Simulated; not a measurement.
A plane-wave DFT run (scalar-relativistic PAW potentials unless the input names others): input and command.

```yaml
crystal:
  lattice:
    - [0.0, 2.4333896199, 3.4408129226]
    - [2.4333896199, 0.0, 3.4408129226]
    - [2.4333896199, 2.4333896199, 0.0]
  atoms:
    - { symbol: Ca, position: [0.0, 0.0, 0.0] }
    - { symbol: F, position: [0.25, 0.25, 0.25] }
    - { symbol: F, position: [0.75, 0.75, 0.75] }
basis:
  ecutwfc: 420
kpoints:
  mp_grid: { grid: [10, 10, 10] }
hamiltonian:
  xc: pbe
scf:
  occupations: { method: gaussian, width: 1.0 }
  max_iter: 60
output:
  forces: true
  eigenvalues: true
  stress: true
```

```bash
dft run input.yaml --threads 1 --pin off --max-ram 2560MiB --backend cpu --events-out ev --progress --plain --runs-dir out
```

Abridged log:
```
band count auto-derived: 17 (N_el = 24.0; filled up to band 12; 16 by the electrons, moments and atoms)
Pseudopotentials: kind: paw
Pseudopotential: Ca, paw, valence charge 10, recommended cutoff 420 eV (normal)
Pseudopotential: F, paw, valence charge 7, recommended cutoff 420 eV (normal)
Functional definition: PBE
Crystal: 3 atoms, lattice volume = 40.749 Å³
Basis set: ecut = 420 eV, 787 PW (Γ), exchange–correlation on 60×60×48 points (8 copies of the dense FFT grid, shifted against one another)
Bands: 17, of which v1, the nominal top of the filled ones, is band 12 counted from 1 (11 counted from 0)
Symmetry: 16 space group operations
Space group: I4/mmm (ITA 139), of the structure as read, at distance tolerance 3.4e-5 Å
k-points: 102 of 1000
Initial density: superposition of atomic densities (neutral atoms: chi_scale 0, normalization atom), corrected by the library's trained network
Initial wavefunctions: pseudopotential atomic-orbital guess
Functional: x = pbe(κ = 0.804, μ = 0.21951497), c = pbe(β = 0.06672455)
SCF iter   1: F=—  HF=-3438.415193 eV  |F-HF|=—  |Δ(HF+E_count)|=         —  Δρ=2.30e-3  dr2=1.71e-3  ethr=1.77e-3  ⟨swp⟩=6.3  Hψ=9760  notcnv=0
SCF iter   2: F=—  HF=-3438.416176 eV  |F-HF|=—  |Δ(HF+E_count)|=   9.83e-4  Δρ=2.65e-3  dr2=2.04e-3  ethr=7.14e-6  ⟨swp⟩=2.1  Hψ=3605  notcnv=0
SCF iter   3: F=—  HF=-3438.415710 eV  |F-HF|=—  |Δ(HF+E_count)|=   4.65e-4  Δρ=6.25e-4  dr2=1.24e-4  ethr=7.14e-6  ⟨swp⟩=2.0  Hψ=2336  notcnv=0
SCF iter   4: F=—  HF=-3438.415789 eV  |F-HF|=—  |Δ(HF+E_count)|=   7.87e-5  Δρ=1.02e-4  dr2=3.23e-6  ethr=5.18e-7  ⟨swp⟩=2.6  Hψ=2866  notcnv=0
SCF iter   5: F=—  HF=-3438.415813 eV  |F-HF|=—  |Δ(HF+E_count)|=   2.42e-5  Δρ=7.62e-5  dr2=2.26e-6  ethr=1.35e-8  ⟨swp⟩=2.1  Hψ=2717  notcnv=0
SCF iter   6: F=—  HF=-3438.415813 eV  |F-HF|=—  |Δ(HF+E_count)|=   5.41e-7  Δρ=2.82e-5  dr2=3.40e-7  ethr=9.44e-9  ⟨swp⟩=2.7  Hψ=2272  notcnv=0
SCF iter   7: F=-3438.415813 eV  HF=-3438.415813 eV  |F-HF|=1.10e-8  |Δ(HF+E_count)|=   1.04e-7  Δρ=5.39e-6  dr2=1.23e-8  ethr=4.17e-10  ⟨swp⟩=5.0  Hψ=8059  notcnv=0
SCF 1 converged in 7 iterations: F = -3438.415813 eV  dr2 = 1.23e-8
SCF converged after 7 iterations
Free energy (F): -3438.415813 eV
Harris-Foulkes:  -3438.415813 eV  (|F-HF|=1.10e-8)
Internal energy: -3438.414514 eV  (E = F + TS)
E sigma→0 (E₀):  -3438.415164 eV
Entropy (-TS):   -0.001298 eV (-0.433 meV/atom)
Fermi energy:    7.301028 eV
--- Forces (eV/Å), atoms counted from 1 ---
  atom   1  Ca     0.00000000     0.00000000     0.00000000
  atom   2  F      0.00000000     0.00000000     0.00000000
  atom   3  F      0.00000000     0.00000000     0.00000000
--- Stress (GPa, compression-positive) ---
       19.752517       0.000000       0.000000
        0.000000      19.752517       0.000000
        0.000000       0.000000     -32.874294
  P = ⅓ Tr σ = 2.2102 GPa (22.102 kbar)
```

One setting here is unusual or wrong in general: a smearing of electronvolts (scf.occupations: {"method": "gaussian", "width": 0.05} → {"method": "gaussian", "width": 1.0}). For this cell it did little harm to the result: the run converged in 7 SCF iterations (reference: 7) with an energy at zero smearing 0.18 meV/atom above the reference's, pressure 2.21 GPa, largest force 0.000 eV/Å, gap on the mesh 3.84 eV. A reference run from the same start on usual settings converged with pressure 2.21 GPa, largest force 0.000 eV/Å, gap on the mesh 3.84 eV.

It took 9.3 s on 1 thread of Intel(R) Xeon(R) Processor @ 2.50GHz (Skylake/Cascade Lake) (shared host), peak memory 0.35 GiB.